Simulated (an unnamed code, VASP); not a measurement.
**Two plane-wave programs on BP**

```
CELL_PARAMETERS angstrom
3.37961 0.00000 0.00000
-1.68981 2.59549 0.00000
0.00000 0.00000 5.29007
ATOMIC_POSITIONS crystal
B 0.66667 0.33333 0.50041
B 0.33333 0.66667 0.00041
P 0.66667 0.33333 0.87459
P 0.33333 0.66667 0.37459
```

Change from the starting cell: strain +0.0600 x Voigt [1, -1, 0, 0, 0, 0], atoms carried along.

Alike in both runs: task single point; functional PBE; k mesh 12 × 12 × 6; occupations gaussian, width 0.05 eV; no spin polarisation.

|  | VASP | unnamed code |
| --- | --- | --- |
| version | VASP 6.6.1 | unnamed code |
| potentials or method | VASP PAW PBE potentials, release 64 (B, P) | scalar-relativistic, plane waves, PAW |
| plane-wave cutoff (eV) | 520 | 420 |
| valence electrons in the cell | 16 | 16 |

The unnamed code gave:

* gap on the k mesh at the Fermi level (eV): none
* pressure (GPa): 4.1
* largest component of the traceless stress (GPa): 24.14
* rms of the force components (eV/Å): 0.625

Problem. What did VASP give for the same quantities?

Solution. gap on the k mesh at the Fermi level (eV): none; pressure (GPa): 3.8; largest component of the traceless stress (GPa): 24.16; rms of the force components (eV/Å): 0.621.

Atom by atom the forces differ by 0.004 eV/Å (rms over components). A gap of «none» marks a metal or a gap that the smearing closes.

Caveats: forces of over 1 eV/Å show positions far from the minimum, so gaps and moduli don't describe the material at rest.
